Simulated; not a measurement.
Single points with PBE, PAW, spin-restricted, at the geometries given.

**Question.** Which of them gave these results: gap on the mesh 0.99 eV, pressure 3.9 GPa, largest force 0.81 eV/Å, largest positive Bader charge +1.24 e?
A.
Ba2HN (420 eV, 5×6×3 mesh on the cell that ran, as a rule the primitive one, fermi-dirac 0.1 eV)
```
N Ba H
1.0
     4.07561    0.00439    0.02724
    -2.03401    3.36717   -0.06803
     0.04368   -2.35284    6.57323
N Ba H
1 2 1
Direct
  0.53436 0.03023 0.51195
  0.19232 0.42162 0.72862
  0.77084 0.52013 0.28809
  0.02588 0.97769 0.99311
```
B.
GeRh (420 eV, 5×6×10 mesh on the cell that ran, as a rule the primitive one, fermi-dirac 0.0359 eV)
Space group Pnma (No. 62). a = 5.709 Å, b = 3.255 Å, c = 6.490 Å, α = 90.00°, β = 90.00°, γ = 90.00°
```
atom  site  symmetry       x       y       z
  Rh    4c       .m.  0.9930  0.7500  0.2020
  Ge    4c       .m.  0.8090  0.7500  0.5640
```
C.
AlCuS2 (420 eV, 6×6×6 mesh on the cell that ran, as a rule the primitive one, fermi-dirac 0.1 eV)
Space group I-42d (No. 122). a = 5.376 Å, b = 5.376 Å, c = 10.619 Å, α = 90.00°, β = 90.00°, γ = 90.00°
```json
{"atom": "S", "site": "8d", "symmetry": ".2.", "x": "0.7500", "y": "0.7500", "z": "0.6250"}
{"atom": "Cu", "site": "4a", "symmetry": "-4..", "x": "0.0000", "y": "0.0000", "z": "0.0000"}
{"atom": "Al", "site": "4b", "symmetry": "-4..", "x": "0.5000", "y": "0.5000", "z": "0.0000"}
```

**Answer.** A. The others gave AlCuS2: gap 1.41 eV, -2.0 GPa; GeRh: no gap, 3.8 GPa.

Origins: AlCuS2, a known structure type with other elements, at an estimated volume; GeRh, a database entry at a rescaled volume; Ba2HN, a strained cell with displaced atoms. Caveats for one or more cells: an odd or shifted mesh can miss the band edges, so this level's true gap may be smaller.

Run times: 3 timed runs behind this (inputs of 4 to 8 atoms) took 24 s to 1.7 min of wall time each, on 1 to 2 threads (processor not recorded). The program was a development build.
